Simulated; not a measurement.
**BaMg$_{2}$As$_{2}$ at several levels of theory**

One geometry, relaxed with PBE, and single points on it; plane waves with PAW potentials, scalar-relativistic unless the row names spin-orbit coupling. No spin polarisation. Meshes are on the primitive cell of 5 atoms. Gaps are the least over mesh and band path; pressure is positive in compression. Smearing is Gaussian, 0.02 eV.

Space group P-3m1 (No. 164). a = 4.511 Å, b = 4.511 Å, c = 7.766 Å, α = 90.00°, β = 90.00°, γ = 120.00°
```tsv
atom	site	symmetry	x	y	z
Ba	1a	-3m.	0.0000	0.0000	0.0000
Mg	2d	3m.	0.6667	0.3333	0.3770
As	2d	3m.	0.6667	0.3333	0.7280
```

```csv
level,cutoff (eV),k mesh,gap (eV),pressure (GPa),rough cost with bands (core-min)
PBE,420,9×9×4,1.13,0.0,2
```

**Question.** What do r2SCAN, PBE with spin-orbit coupling, LDA give on the same cell?

**Answer.**
| level | cutoff (eV) | k mesh | gap (eV) | pressure (GPa) | rough cost with bands (core-min) |
| --- | --- | --- | --- | --- | --- |
| r2SCAN | 500 | 9×9×4 | 1.48 | -0.7 | 2.7 |
| PBE with spin-orbit coupling | 420 | 9×9×4 | 1.04 | 0.0 | 5 |
| LDA | 420 | 9×9×4 | 1.05 | -3.1 | 2.5 |

Spin-orbit coupling is left out except in a row that names it, which matters for the bands of heavy elements.

Hardware used for the timed runs behind this: one thread of Intel Xeon Platinum 8259CL (Skylake/Cascade Lake). The hosts were shared, and the program was a development build.
